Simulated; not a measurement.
## Gradients around a point defect in ZrO2 with phosphorus replacing Zr

Defect: phosphorus replacing Zr, cell charge +1, 24 atoms; a supercell of ZrO2 (fluorite type, Fm-3m) built from an entry of the Crystallography Open Database (COD), with the ions relaxed around the defect (PBE, within the symmetry of the start).

```cif
data_structure
_symmetry_space_group_name_H-M 'P 1'
_symmetry_Int_Tables_number 1
_cell_length_a 7.1701
_cell_length_b 7.1701
_cell_length_c 7.1701
_cell_angle_alpha 60.000
_cell_angle_beta 60.000
_cell_angle_gamma 60.000
_cell_volume 260.65
loop_
_atom_site_label
_atom_site_type_symbol
_atom_site_fract_x
_atom_site_fract_y
_atom_site_fract_z
_atom_site_occupancy
P1 P 0.00000 0.00000 0.00000 1
Zr2 Zr 0.00000 0.00000 0.50000 1
Zr3 Zr 0.00000 0.50000 0.00000 1
Zr4 Zr 0.00000 0.50000 0.50000 1
Zr5 Zr 0.50000 0.00000 0.00000 1
Zr6 Zr 0.50000 0.00000 0.50000 1
Zr7 Zr 0.50000 0.50000 0.00000 1
Zr8 Zr 0.50000 0.50000 0.50000 1
O9 O 0.11707 0.11707 0.11707 1
O10 O 0.11707 0.11707 0.64880 1
O11 O 0.11707 0.64880 0.11707 1
O12 O 0.11743 0.62752 0.62752 1
O13 O 0.64880 0.11707 0.11707 1
O14 O 0.62752 0.11743 0.62752 1
O15 O 0.62752 0.62752 0.11743 1
O16 O 0.62752 0.62752 0.62752 1
O17 O 0.37248 0.37248 0.37248 1
O18 O 0.37248 0.37248 0.88257 1
O19 O 0.37248 0.88257 0.37248 1
O20 O 0.35120 0.88293 0.88293 1
O21 O 0.88257 0.37248 0.37248 1
O22 O 0.88293 0.35120 0.88293 1
O23 O 0.88293 0.88293 0.35120 1
O24 O 0.88293 0.88293 0.88293 1
```

Atoms are numbered from 1 in the order listed; like atoms form one site, named after its first atom.

The defect sits at fractional position (0.0000, 0.0000, 0.0000).

The numbers come from a DFT calculation (PBE, plane waves and PAW, scalar-relativistic, 420 eV cutoff, Γ-centred 3×3×3 k-points, Fermi–Dirac smearing 0.01 eV, cell charge +1).

V_zz is the principal component of the electric field gradient with the largest magnitude, η = (V_xx − V_yy)/V_zz and C_Q = eQV_zz/h.

Moments used: Q(17O) = -25.58 mb; Q(91Zr) = -176.0 mb. A dash for C_Q marks nuclei without such a moment.

(1) What gradients do the nuclei at and around the defect feel?

Answers

(1) The run is not spin-polarised.

```csv
site,atoms alike,distance (Å),V_zz (10²¹ V/m²),η,C_Q (MHz)
P,1,0.00,0.00,–,–
O9,8,2.06,8.49,0.00,-5.25
Zr2,6,3.59,2.34,0.39,-9.96
O12,8,4.20,2.23,0.00,-1.38
Zr8,1,5.07,0.00,–,0
```

In the pure host every site is cubic and has no gradient, so all of these come from the defect and its images.

The impurity has 8 O at 2.06 Å, 12 Zr at 3.59 Å.

The defect repeats with the cell of 24 atoms, so it feels its images. Zr2, O12 and Zr8 lie about as near to a second image as to the first, so V_zz and η there (zeros too) aren't those beside a lone defect. The relaxation keeps the site symmetry m-3m of the start, so the impurity can't leave its site; a start off the site could end lower. The symmetry of the start holds P at 2.06 Å from its nearest O, well beyond a usual P–O bond. This is probably a saddle point: let free, the atom would likely move off the site and bind to fewer neighbours, so the values at and beside it aren't those of the real defect. This high-symmetry form of ZrO2 is unstable when cold, to shifts of the oxygen columns, towards the tetragonal form. The symmetry of the cell holds that distortion back, wholly or in part, and it would change the field gradients, the more the larger the distortion. A uniform background compensates the cell's charge. Without spin–orbit coupling (the program notes it for Zr) the gradients can shift by some per cent, and by up to a factor of two as the program warns.

The run behind this (24 atoms in its input) took 47 s on one thread of Arm Neoverse V1. Command: `dft run input.yaml --threads 1 --pin off --max-ram 2560MiB --backend cpu --events-out ev --progress --plain --runs-dir out`. The machine was shared, so the time is rough. The program was a development build.
